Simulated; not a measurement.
**Two inputs for NaBS₂O₈**

Cell: a computed structure from the Materials Project (it need not be an observed phase), atoms as given.

Space group P2/c (No. 13); a = 5.5528, b = 7.6875, c = 7.8860 Å, β = 108.67°.

```
site  Wyckoff  site symmetry       x       y       z
  Na       2f              2  0.5000  0.5670  0.7500
   B       2e              2  0.0000  0.9581  0.2500
   S       4g              1  0.1298  0.2232  0.4962
  O9       4g              1  0.8732  0.2850  0.4176
 O13       4g              1  0.1788  0.0609  0.3940
 O17       4g              1  0.1736  0.1538  0.6877
 O21       4g              1  0.3349  0.3434  0.5107
```

One atom of each set is listed.

Reference run. All values are calculated (DFT, PBE, plane waves and PAW, scalar-relativistic, 420 eV cutoff, Γ-centred 5×3×4 k-points, Fermi–Dirac smearing 0.02 eV), not measured.

Problem. The input is changed as follows: `total_charge`: not typed → 0.5; `scf.max_iter`: not typed → 100. What happens to V_zz (10²¹ V/m²) and η?

Solution. 

| site | V_zz reference | η reference | V_zz changed | η changed |
| --- | --- | --- | --- | --- |
| Na | -0.69 | 0.15 | -0.66 | 0.15 |
| B | 0.31 | 0.25 | 0.31 | 0.23 |
| S | -5.80 | 0.64 | -5.86 | 0.63 |
| O9 | 12.46 | 0.05 | 12.06 | 0.08 |
| O13 | 16.08 | 0.36 | 15.66 | 0.29 |
| O17 | 15.83 | 0.41 | 15.30 | 0.33 |
| O21 | 12.91 | 0.13 | 12.43 | 0.13 |

The largest change of V_zz is on O17, from 15.83 to 15.30. The whole tensor moves most on O21, by 1.12 along its most changed direction. In per cent, |V_zz| changes by -4 on Na, +1 on S, -4 to -3 on O (all sites that start above 0.5). The changed cell holds a charge of +0.5 on a uniform background, so it isn't the neutral crystal. SCF iterations: 8 and 10. The changed input holds a charge that the system can't hold, so its numbers aren't properties of the crystal.

On the reference run: The largest force is 0.3 eV/Å, so the atoms aren't at the calculated equilibrium and relaxing them would move these values.

Timing: of two timed runs behind this (inputs of 24 atoms), the shorter needed 46 s of wall time and the longer 47 s, on one thread of Intel Xeon Platinum 8375C (Ice Lake). Launch command: `dft run input.yaml --threads 1 --pin off --max-ram 2560MiB --backend cpu --events-out ev --progress --plain --runs-dir out`. The hosts were shared, and the program was a development build.
